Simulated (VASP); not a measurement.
**MoSe2 under changes of volume**

One of the cells (57.106 Å³/atom); the others are scaled copies at fixed shape and fractional positions:

```xyz
3
Lattice="3.3424 0.0000 0.0000 -1.6712 2.8946 0.0000 0.0000 0.0000 17.7078" Properties=species:S:1:pos:R:3 pbc="T T T"
Mo    0.0000    0.0000    0.0000
Se    0.0000    1.9297   16.0430
Se    0.0000    1.9297    1.6647
```

```yaml
Program: VASP 6.6.1
Functional: PBE
Potentials_or_basis: VASP PAW PBE potentials, release 64 (Mo_sv, Se)
Cutoff: 520 eV
k_mesh: 9 × 9 × 2
Occupations: fermi-dirac, width 0.05 eV
Spin: no spin polarisation
```

```tsv
volume (Å³/atom)	energy over the lowest point (meV/atom)	gap on the mesh (eV)	largest force (eV/Å)
52.627	43.75	1.56	1.351
53.746	21.65	1.52	0.965
54.866	?	?	?
57.106	0.00	1.39	0.024
58.225	5.20	1.35	0.304
59.345	15.57	1.31	0.563
```

**Question.** What does the run at 54.866 Å³/atom give?

**Answer.** Energy over the lowest point 7.52 meV/atom; gap on the mesh 1.47 eV; largest force 0.609 eV/Å.

Worked out: A Birch-Murnaghan fit of order 3 (a polynomial in V^(-2/3)) to the other rows has its minimum at 56.64 Å³/atom with B0 = V·E''(V) = 44 GPa and B' = 4.5 at fixed shape and positions, which overstates the stiffness. It gives 7.52 meV/atom at 54.866 Å³/atom, against the run's 7.52. A straight line through the other rows of the gap, of slope -2.1 eV per unit of ln V (its deformation potential), gives 1.47 eV, against the run's 1.47.

Energies are extrapolated to zero smearing.

A mesh can miss the band edges. Spin-orbit coupling on Mo, Se is left out.

Cost: 6 timed runs behind this (PBE equation of state; inputs of 3 atoms) needed 2 to 4.2 min of wall time each (median 3.2 min), on one MPI rank of Intel Xeon Platinum 8375C (Ice Lake). Launch command: `mpirun -np 1 vasp_std > vasp.out`. The hosts were shared with other jobs.
